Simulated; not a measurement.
The system is GeSe2.

```
Se Ge
1.0
    -2.96832    2.96832    4.78565
     2.96832   -2.96832    4.78565
     2.96832    2.96832   -4.78565
Se Ge
4 2
Direct
  0.11296 0.12500 0.48796
  0.87500 0.36296 0.98796
  0.37500 0.88704 0.01204
  0.63704 0.62500 0.51204
  0.00000 0.00000 0.00000
  0.75000 0.25000 0.50000
```

The cell comes from a database or a generator and needn't be the stable form of this composition.

- Program: an electronic-structure code
- Task: relaxation of cell and atoms
- Functional: PBE
- Potentials or basis: built-in PAW
- Cutoff: 420 eV (not typed: the program's choice for these potentials)
- k mesh: 6 × 6 × 6
- Occupations: fermi-dirac, width 0.05 eV
- Spin: no spin polarisation

At the start: volume 28.11 Å³/atom.

How do energy, volume and symmetry change on relaxing?

It ends after 4 steps and the volume is 29.52 Å³/atom (+5.0 %); space group I-42d (No. 122, to 0.05 Å).

Step by step:
| step | energy change (eV) | largest force (eV/Å) | volume (Å³) |
| --- | --- | --- | --- |
| 1 | 0.0000 | 0.2934 | 168.66 |
| 2 | -0.0418 | 0.0347 | 176.82 |
| 3 | -0.0423 | 0.0036 | 177.13 |
| 4 | -0.0431 | 0.0037 | 177.13 |

Final structure:
```
Se Ge
1.0
    -3.02119    3.02119    4.85141
     3.02119   -3.02119    4.85141
     3.02119    3.02119   -4.85141
Se Ge
4 2
Direct
  0.10998 0.12500 0.48498
  0.87500 0.35998 0.98498
  0.37500 0.89002 0.01502
  0.64002 0.62500 0.51502
  0.00000 0.00000 0.00000
  0.75000 0.25000 0.50000
```

Caveat: the plane-wave basis is chosen anew once the cell has moved, so the energies of steps on either side of that aren't comparable.

Run time: a run of the PBE cell relaxation behind this (6 atoms in its input) took 60 s (wall time) on one thread of Intel Xeon at 2.3 GHz, with a peak memory of 0.57 GiB. Command: `dft run input.yaml --threads 1 --pin off --max-ram 3584MiB --backend cpu --events-out ev --progress --plain --runs-dir out`. The host was shared with other jobs. The program was a development build.
